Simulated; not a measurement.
**K2CaC2O6: do the settings matter for the field gradients?**

Cell: a computed structure from the Materials Project (it need not be an observed phase), atoms as given.

```cif
data_K2CaC2O6
_symmetry_space_group_name_H-M 'R-3m:H'
_symmetry_Int_Tables_number 166
_cell_length_a 5.3911
_cell_length_b 5.3911
_cell_length_c 17.9067
_cell_angle_alpha 90.000
_cell_angle_beta 90.000
_cell_angle_gamma 120.000
loop_
_atom_site_label
_atom_site_type_symbol
_atom_site_symmetry_multiplicity
_atom_site_Wyckoff_symbol
_atom_site_fract_x
_atom_site_fract_y
_atom_site_fract_z
K K 6 c 0.0000 0.0000 0.7908
Ca Ca 3 a 0.0000 0.0000 0.0000
C C 6 c 0.0000 0.0000 0.4126
O O 18 h 0.1384 0.8616 0.5870
```

One atom of each set is listed; the run and its k-mesh use a cell of 11 atoms with edges of 6.73, 6.73, 6.73 Å.

Reference run. Computed with an electronic-structure code: DFT, PBE, plane waves and PAW, scalar-relativistic, 420 eV cutoff, Γ-centred 5×5×5 k-points, Fermi–Dirac smearing 0.02 eV.

**Question.** The input is changed as follows: `kpoints.mp_grid.grid`: [5, 5, 5] → [2, 2, 2]; `basis.ecutwfc`: not typed → 33.1 Ry. What happens to V_zz (10²¹ V/m²) and η?

**Answer.** 

| site | V_zz reference | η reference | V_zz changed | η changed |
| --- | --- | --- | --- | --- |
| K | 2.21 | 0.00 | 2.24 | 0.00 |
| Ca | 0.087 | 0.00 | 0.13 | 0.00 |
| C | 2.59 | 0.00 | 2.62 | 0.00 |
| O | 11.99 | 0.98 | 12.00 | 0.99 |

The largest change of V_zz is on Ca, from 0.087 to 0.13. In per cent, |V_zz| changes by +1 on K, +1 on C, 0 on O (all sites that start above 0.5). SCF iterations: 6 and 6. In the changed run the k-mesh is coarser than the standard one, so its values aren't converged ones.

Time and hardware: of two timed runs behind this (inputs of 11 atoms), the shorter took 4.6 s of wall time and the longer 12 s, on one thread of Arm Neoverse V1. Launch command: `dft run input.yaml --threads 1 --pin off --max-ram 2560MiB --backend cpu --events-out ev --progress --plain --runs-dir out`. The hosts were shared with other jobs. The program was a development build.
